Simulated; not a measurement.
(001) slab cut from the bulk of Bi$_{2}$Se$_{3}$, R-3m (No. 166); the slab's formula is BiSe2:

```yaml
crystal:
  lattice:
    - [4.18731, 0.00000, 0.00000]
    - [-2.09366, 3.62632, 0.00000]
    - [0.00000, 0.00000, 25.43403]
  atoms:
    - { symbol: Se, position: [0.66667, 0.33333, 0.29488] }
    - { symbol: Bi, position: [0.00000, 0.00000, 0.37151] }
    - { symbol: Se, position: [0.33333, 0.66667, 0.43309] }
    - { symbol: Se, position: [0.66667, 0.33333, 0.56691] }
    - { symbol: Bi, position: [0.00000, 0.00000, 0.62849] }
    - { symbol: Se, position: [0.33333, 0.66667, 0.70512] }
```

All numbers below come from DFT PBE, scalar-relativistic, plane waves, PAW. Settings: cutoff 420 eV, Γ-centred mesh 9×9×1 on the computed 6-atom cell, Gaussian smearing of 0.05 eV; no spin polarisation. A dipole correction removes the field between periodic images along c.

(1) What forces act on the atoms?

Spin–orbit coupling is left out, which can shift energies with elements as heavy as these.

## Answers

(1)
| atom | Fx (eV/Å) | Fy (eV/Å) | Fz (eV/Å) |
| --- | --- | --- | --- |
| Se1 | 0.000 | 0.000 | 1.112 |
| Bi2 | 0.000 | 0.000 | -1.533 |
| Se3 | 0.000 | 0.000 | 0.462 |
| Se4 | 0.000 | 0.000 | -0.462 |
| Bi5 | 0.000 | 0.000 | 1.533 |
| Se6 | 0.000 | 0.000 | -1.112 |

Cost: 1 run of about 1 core-minutes, on Intel Xeon Processor @ 2.50GHz (Skylake/Cascade Lake) (shared hosts).